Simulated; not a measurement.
# Relaxation: AgI

Run with:

```bash
dft run input.yaml --threads 2 --pin off --max-ram 3584MiB --backend cpu --events-out ev --progress --plain --runs-dir out
```

Input:

```yaml
crystal:
  lattice:
    - [0.0, 3.06731658, 3.06731658]
    - [3.06731658, 0.0, 3.06731658]
    - [3.06731658, 3.06731658, 0.0]
  atoms:
    - { symbol: I, position: [0.5, 0.5, 0.5] }
    - { symbol: Ag, position: [0.0, 0.0, 0.0] }
  symmetry: { tolerance: 0.0003 }
kpoints:
  mp_grid: { grid: [7, 7, 7], shift: [0, 0, 0] }
magnetization:
  spin_polarized: false
scf:
  occupations: { method: fermi_dirac }
  lower_state_search: "off"
hamiltonian:
  pseudopotentials: { kind: paw }
  xc: r2scan
basis:
  ecutwfc: 500
  fft_grid_basis: typed
relax:
  max_steps: 60
  cell: { p_target: 0.0 }
  f_tol: 0.03
output:
  forces: true
  stress: true
  eigenvalues: true
  bader: true
  populations: true
  elf: true
  write_potential: true
  volumetric_format: npy
  dos:
    e_range: [-12, 8]
    de: 0.05
    projected: { site_lists: { Ag: [Ag], I: [I] } }
  write_density: true
checkpoint:
  read: saved_state
```

Origin of the cell: a database entry, scaled a little.

The smearing width isn't typed, so it takes its default of 0.1 eV.

The saved state is a converged single point of the same cell.

Steps («new basis» is an SCF on plane waves selected anew at the same cell):

```json
{"step": "1", "ΔF (meV/atom)": "0.0", "max force component (eV/Å)": "0.000", "P (GPa)": "-0.16", "volume (Å³)": "57.72", "SCF iterations": "5", "step was": "accepted"}
{"step": "2", "ΔF (meV/atom)": "-0.1", "max force component (eV/Å)": "0.000", "P (GPa)": "0.02", "volume (Å³)": "57.46", "SCF iterations": "5", "step was": "accepted"}
{"step": "3", "ΔF (meV/atom)": "-0.1", "max force component (eV/Å)": "0.000", "P (GPa)": "0.01", "volume (Å³)": "57.46", "SCF iterations": "5", "step was": "new basis"}
```

Before:

Space group Fm-3m (No. 225); the run's cell has a = 4.338 Å, b = 4.338 Å, c = 4.338 Å, α = 60.00°, β = 60.00°, γ = 60.00°. Shortest distances: Ag–I 3.07 Å.

After:

Space group Fm-3m (No. 225); the run's cell has a = 4.331 Å, b = 4.331 Å, c = 4.331 Å, α = 60.00°, β = 60.00°, γ = 60.00°. Shortest distances: Ag–I 3.06 Å.

```xyz
2
Lattice="0.0000 3.0627 3.0627 3.0627 0.0000 3.0627 3.0627 3.0627 0.0000" Properties=species:S:1:pos:R:3 pbc="T T T"
I     3.0627    3.0627    3.0627
Ag    0.0000    0.0000    0.0000
```

* Free energy lowered by: 0.1 meV/atom
* Volume change: -0.45 %
* Final pressure: 0.01 GPa
* Relaxation steps listed: 3
* Formation energy (elements under the same functional, gases as molecules, uncorrected): -0.270 eV/atom

Caveats: no spin-orbit coupling, though heavy elements are present; the relaxation held the start's symmetry, so the end may be a saddle point.

The run took 8.7 s on 2 threads of Intel(R) Xeon(R) 6975P-C (Granite Rapids), with other jobs on the host, peak memory 0.56 GiB, from a saved density.
